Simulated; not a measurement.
Notes on Mg2H4Ru

```xyz
14
Lattice="3.4675 4.1634 0.0000 3.4675 -4.1634 0.0000 0.0000 0.0000 -4.7752" Properties=species:S:1:pos:R:3 pbc="T T T"
H     3.4675   -1.8569   -2.4592
H     3.4675    1.8569   -0.0716
H     3.4675    1.8569   -2.3160
H     3.4675   -1.8569   -4.7036
Ru    3.4675   -3.0393   -3.5814
Ru    3.4675    3.0393   -1.1938
H     5.3122    0.9318   -3.5814
H     1.6228   -0.9318   -1.1938
H     5.3122   -0.9318   -1.1938
H     1.6228    0.9318   -3.5814
Mg    5.4786   -1.1741   -3.5814
Mg    1.4563    1.1741   -1.1938
Mg    5.4786    1.1741   -1.1938
Mg    1.4563   -1.1741   -3.5814
```

Method: PBE, no spin polarisation; PAW, plane waves to 420 eV, 5×5×6 Γ-centred mesh, fermi-dirac occupations (width 0.1 eV), atoms fixed.

Electronic structure: The gap is 0.91 eV, indirect (the least direct gap found is 1.98 eV).
Charges: Bader charges in e: Mg +1.59, H -0.58 to -0.48, Ru -1.08. In the mean Mg gives up most and Ru takes most.
Formation energy: -0.32 eV an atom against the elements' usual phases (free molecules for gases, crystals otherwise, with no correction for O₂ or N₂), so it is bound against them; other compounds may still compete. Relaxing would lower it.
Forces: The largest is on H7 (and as large on other atoms): 0.87 eV/Å, components (-0.87, -0.03, 0.00). It makes 175° with the line to a nearest neighbour, Ru5 at 1.63 Å, pointing away from it.

Origin: a database entry at a rescaled volume. Caveats: the mesh misses a band edge that the path finds.

Time and hardware: the run behind this (14 atoms in its input) needed 2.3 min of wall time on one thread (processor not recorded). The command was `dft run input.yaml --threads 1 --pin off --max-ram 2560MiB --backend cpu --events-out ev --progress --plain --runs-dir out`. The program was a development build.
